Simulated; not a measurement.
What DFT gives for ScCuO2

```
Cu Sc O
1.0
     1.62574    2.81587    0.00000
    -1.62574    2.81587    0.00000
     0.00000    0.00000   11.52620
Cu Sc O
2 2 4
Cartesian
  -0.0002 1.8773 2.8815
  -0.0002 3.7544 8.6446
  0.0000 0.0000 0.0000
  0.0000 0.0000 5.7631
  -0.0002 1.8773 1.0316
  -0.0002 3.7544 6.7947
  -0.0002 1.8773 4.7315
  0.0000 3.7547 10.4946
```

Method: PBE, no spin polarisation; PAW, plane waves to 420 eV, 9×9×3 Γ-centred mesh, fermi-dirac occupations (width 0.1 eV), atoms fixed.

Problem. Which element gives electrons and which takes them?

Solution. Bader charges in e: Sc +2.03, Cu +0.55, O -1.29. In the mean Sc gives up most and O takes most.

Problem. Which orbitals make up the band edges?

Solution. Within 0.7 eV of the edges, the states project mainly on Cu d (77 %) and O p (16 %) below the gap and on Sc d (50 %) and Cu s (16 %) above it.

Problem. What does the stress say?

Solution. The pressure is -2.1 GPa (compression positive), so with the atoms held at these fractions the cell would first shrink. The principal stresses -3.3, -1.5, -1.5 GPa differ, so its shape would change too.

Problem. What is the band gap?

Solution. The gap is 2.34 eV, direct at the points sampled. A semilocal functional usually gives too small a gap.

Problem. Is it stable against the elements?

Solution. -2.37 eV an atom against the elements' usual phases (free molecules for gases, crystals otherwise, with no correction for O₂ or N₂), so it is bound against them; other compounds may still compete. Relaxing would lower it.

Origin: a database entry at a rescaled volume.

Run time: the run behind this (8 atoms in its input) took 79 s (wall time) on one thread (processor not recorded). The program was a development build.
